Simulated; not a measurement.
Scaling over threads: PBEsol relaxation, ThSi (Pnma)

All times were clocked for whole runs of the program, start-up included, one run at a time with no other job on the machine: an Intel Xeon 6975P-C node (Granite Rapids, 96 cores, 192 hardware threads, 360 GiB). Times and memory are rounded to two significant figures, and ratios are formed from the unrounded values. A row is a single run, so small differences between rows aren't established. System services beside the runs took up to 2 cores (rounded up). Precision is the program's default, which can work at lower precision in parts of a run.

Commands are shown without the flags for output files and display.

The PAW files were made with PBE. For this functional the program regenerates the frozen cores at set-up.

| Item | Value |
| --- | --- |
| atoms | 8 |
| valence electrons | 64 |
| cell volume | 192.6 Å³ |
| cutoff (chosen by the program) | 420 eV |
| k mesh | 6×11×8 |
| k points solved | 120 |
| symmetry operations used (translations within a supercell counted) | 8 |
| plane waves at Γ | 3745 |
| dense FFT grid | 54×30×40 |
| bands at the start | 40 |
| spin | none |
| first density | atoms corrected by the program's trained network |

Input:

```yaml
crystal:
  lattice:
    - [7.880000, 0.000000, 0.000000]
    - [0.000000, 4.150000, 0.000000]
    - [0.000000, 0.000000, 5.890000]
  atoms:
    - { symbol: Th, position: [0.180000, 0.250000, 0.130000] }
    - { symbol: Th, position: [0.820000, 0.750000, 0.870000] }
    - { symbol: Th, position: [0.320000, 0.750000, 0.630000] }
    - { symbol: Th, position: [0.680000, 0.250000, 0.370000] }
    - { symbol: Si, position: [0.030000, 0.250000, 0.610000] }
    - { symbol: Si, position: [0.970000, 0.750000, 0.390000] }
    - { symbol: Si, position: [0.470000, 0.750000, 0.110000] }
    - { symbol: Si, position: [0.530000, 0.250000, 0.890000] }
kpoints:
  mp_grid: { grid: [6, 11, 8] }
hamiltonian:
  xc: pbesol
scf:
  occupations: { method: gaussian, width: 0.1 }
relax:
  f_tol: 0.03
  max_steps: 30
  escape_saddle: false
```

Commands:

```bash
dft run input.yaml --threads 1 --backend cpu
dft run input.yaml --threads 8 --backend cpu
dft run input.yaml --threads 64 --backend cpu
```

| threads | wall time | speed-up | efficiency | SCF clock | outside it | CPU time | SCF iterations | peak memory (GiB) | workers pinned | steps logged | remarks |
| --- | --- | --- | --- | --- | --- | --- | --- | --- | --- | --- | --- |
| 1 | 87 s | 1.0 | 100 % | 86 s | 0.79 s | 87 s | 21 | 1.0 | no | 4 | closing search 23 s |
| 8 | 12 s | 7.0 | 87 % | 12 s | 0.30 s | 93 s | 21 | 1.4 | no | 4 | closing search 3.2 s; workers unbound |

The SCF clock is the program's own. It runs from the start of the first SCF loop to the final result and holds forces, stress, later SCFs and response steps. Outside it lie start-up, exit and the set-up ahead of the first loop, which depends on the cell and the method.

SCF iterations are those that the program logged, summed over all steps and exchange cycles of a run; an SCF made in search of a lower state can go uncounted. Steps are those that the program logged. In a relaxation the first is the start geometry and rejected trial steps count. The number of steps, and so the time, hangs on how far the start lies from the minimum, so it is no typical price of a relaxation.

«closing search a s»: at the SCF's close the program searches for levels that the SCF missed, which took a s of the SCF clock (told where that is 15 % of it or more). «workers unbound»: the program didn't bind its workers to cores in this run.

Speed-up and efficiency count from the run on 1 thread. What limits the scaling wasn't traced.

Question: What is the wall time on 64 threads?

Answer: It took 6.0 s, a speed-up of 14 and an efficiency of 22 %, with 5.6 min of CPU time. Remarks: closing search 1.7 s; workers unbound.
